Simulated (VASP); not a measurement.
Crystal: ScAs.

```xyz
2
Lattice="0.0000 2.7320 2.7320 2.7320 0.0000 2.7320 2.7320 2.7320 0.0000" Properties=species:S:1:pos:R:3 pbc="T T T"
Sc    0.0000    0.0000    0.0000
As    2.7320    2.7320    2.7320
```

| Quantity | Value |
| --- | --- |
| Program | VASP 6.6.1 |
| Task | relaxation of cell and atoms |
| Functional | PBEsol |
| Potentials or basis | VASP PAW PBE potentials, release 64 (Sc_sv, As) |
| Cutoff | 600 eV |
| k mesh | 12 × 12 × 12 |
| Occupations | methfessel-paxton, width 0.1 eV |
| Spin | no spin polarisation |

At the start: pressure -2.2 GPa; volume 20.39 Å³/atom.

**Question.** How do energy, volume and symmetry change on relaxing?

**Answer.** Over 3 steps the energy falls by 3.7 meV/atom and the volume is 19.88 Å³/atom (-2.5 %); space group Fm-3m (No. 225, to 0.05 Å).

Step by step:
```tsv
step	energy change (eV)	largest force (eV/Å)	pressure (GPa)	volume (Å³)
1	0.0000	0.0000	-2.24	40.78
2	-0.0043	0.0000	1.53	39.13
3	-0.0073	0.0000	0.00	39.76
```

Final structure:
```
Sc As
1.0
     0.00000    2.70894    2.70894
     2.70894    0.00000    2.70894
     2.70894    2.70894    0.00000
Sc As
1 1
Direct
  0.00000 0.00000 0.00000
  0.50000 0.50000 0.50000
```

Caveat: the PAW data sets were made with another functional, which shifts forces and pressure a little.

The PBEsol cell relaxation behind this (2 atoms in its input) took 45 s of wall time on one MPI rank of Intel Xeon Platinum 8488C (Sapphire Rapids). The command was `mpirun -np 1 vasp_std > vasp.out`. The host was shared with other jobs, which can slow a run.
